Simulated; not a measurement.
## Point defect: Cs on a Li site in LiNbO$_{3}$

The calculation used DFT PBE, scalar-relativistic, plane waves, PAW. Run with 420 eV cutoff, 2×2×2 k-mesh, shifted by half a step, Gaussian smearing of 0.01 eV, no spin polarisation.

Host crystal, relaxed:

```
Li Nb O
1.0
     2.61150    1.50775    4.59828
    -2.61150    1.50775    4.59828
     0.00000   -3.01550    4.59828
Li Nb O
2 2 6
Direct
  0.25000 0.25000 0.25000
  0.75000 0.75000 0.75000
  0.50000 0.50000 0.50000
  0.00000 0.00000 0.00000
  0.13037 0.36963 0.75000
  0.36963 0.75000 0.13037
  0.86963 0.63037 0.25000
  0.25000 0.86963 0.63037
  0.63037 0.25000 0.86963
  0.75000 0.13037 0.36963
```

Supercell of 40 atoms, rows in host cell vectors: -1 1 1; 1 -1 1; 1 1 -1. Atoms relax at the host's cell, keeping the symmetry that the supercell leaves at the site. The cell is small, so energies carry finite-size errors of tenths of an eV. The host's Kohn–Sham gap is 2.50 eV. Atoms are taken from and returned to the elements' standard states.

Spin-orbit coupling is left out, which matters for the bands and energies of heavy elements.

Defect: Cs on a Li site at (0.250, 0.250, 0.250) of the host cell.

What is the formation energy of the neutral defect?

5.04 eV.

Does the neutral defect carry a moment, and how do its surroundings relax?

The neutral run had no spin polarisation, so a moment wasn't tested. The nearest neighbours before are 3 O at 1.99 Å; after relaxation the atoms near the site are 3 O at 2.49 Å, 6 O at 2.87 Å; the largest move is 0.50 Å.

Run times: 6 of the runs behind this needed 3.3 s to 4 min of wall time each (median 5.6 s), on 1 to 4 threads of Arm Neoverse N1 or Arm Neoverse V1 (where recorded). Of these: PBE single point, 6.5 s on 4 threads; PBE relaxation, 4 min on 4 threads. The times give a sense of scale, and aren't a controlled comparison. Some machines were shared, and the program was a development build.
